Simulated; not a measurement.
**KCrS2: input and output**

Input file of the program:

```yaml
crystal:
  lattice:
    - [3.672006, 0.0, 0.0]
    - [-1.836003, 3.180051, 0.0]
    - [0.0, -2.12003, 7.158615]
  atoms:
    - { symbol: S, position: [0.276, 0.552, 0.828] }
    - { symbol: S, position: [0.724, 0.448, 0.172] }
    - { symbol: K, position: [0.5, 1.0, 0.5] }
    - { symbol: Cr, position: [0.0, 0.0, 0.0] }
  symmetry: { tolerance: 0.0003 }
kpoints:
  mp_grid: { grid: [10, 10, 10], shift: [0, 0, 0] }
  band_path:
    path:
      - [0.0, 0.0, 0.0]
      - [0.0, 0.0, 0.5]
      - [0.63743145, -0.31871573, 0.5]
      - [0.68128427, -0.36256855, 0.18128427]
      - [0.5, 0.0, 0.0]
      - [0.0, 0.0, 0.0]
      - [0.68128427, -0.34064214, 0.0]
      - [0.65935786, -0.34064214, 0.34064214]
      - [0.5, -0.5, 0.5]
      - [0.0, 0.0, 0.0]
    npoints: 6
magnetization:
  spin_polarized: false
scf:
  occupations: { method: fermi_dirac }
  lower_state_search: "off"
  max_iter: 200
hamiltonian:
  pseudopotentials: { kind: paw }
  xc: pbe
basis:
  ecutwfc: 420
  fft_grid_basis: typed
output:
  forces: true
  stress: true
  eigenvalues: true
  bader: true
  populations: true
  elf: true
  write_potential: true
  volumetric_format: npy
  dos:
    e_range: [-12, 8]
    de: 0.05
    projected: { site_lists: { Cr: [Cr], K: [K], S: [S] } }
checkpoint:
  read: saved_state
```

The run starts from an earlier solution of this cell. 

Excerpt of what it printed:

```
SCF iter   1: F=—  Δρ=5.42e-4  dr2=9.00e-5
SCF iter   2: F=—  Δρ=1.97e-4  dr2=5.34e-5
SCF iter   3: F=—  Δρ=1.00e-4  dr2=3.85e-6
SCF iter   4: F=—  Δρ=7.09e-5  dr2=1.99e-6
SCF iter   5: F=-6722.1082 eV  Δρ=9.85e-6  dr2=7.26e-8
Free energy (F): -6722.1082 eV
Harris-Foulkes:  -6722.1082 eV  (|F-HF|=2.06e-8)
Internal energy: -6721.8851 eV  (E = F + TS)
E sigma→0 (E₀):  -6721.9966 eV
Entropy (-TS):   -0.2232 eV (-55.794 meV/atom)
Fermi energy:    7.9316 eV
--- Per-component energies (eV) ---
  E_band       = -366.4422
  E_kinetic    = 808.0479
  E_local      = -3072.7042  (includes V_loc(G=0)·N_el)
  E_nonlocal   = 148.6071
  E_hartree    = 1271.5860
  E_xc         = -467.9607
  E_vxc        = -516.4735  (∫ρ·V_xc dr)
  E_paw        = -3176.9804  (= ΣΔE_a)
  E_vpaw       = -277.1043  (= ΣTr[D̂ρ^β])
  E_aug_tail   = 0.0004  (compensation charges beyond the density's cutoff)
  E_ewald      = -2232.4811
  E_smearing   = -0.2232  (= −TS)
--- Forces (eV/Å), atoms counted from 1 ---
  atom   1  S      0.0000     0.0000     0.1016
  atom   2  S      0.0000     0.0000    -0.1016
  atom   3  K      0.0000     0.0000     0.0000
  atom   4  Cr     0.0000     0.0000     0.0000
--- Stress (GPa, compression-positive) ---
       -5.3301       0.0000       0.0000
        0.0000      -5.3301       0.0000
        0.0000       0.0000      -2.9073
  P = ⅓ Tr σ = -4.5225 GPa (-45.225 kbar)
--- Löwdin populations: 4 sites ---
  site symbol       q [e]
     0      S      6.5246
     1      S      6.5246
     2      K      8.2625
     3     Cr     13.4759
  spilling = 0.0061 (of n_electrons = 35.0000)
```

Origin: a database entry at a rescaled volume. Caveats: no spin polarisation, so a magnetic state may lie lower.

Time and hardware: the run behind this (4 atoms in its input) took 27 s of wall time on one thread (processor not recorded). The program was a development build.
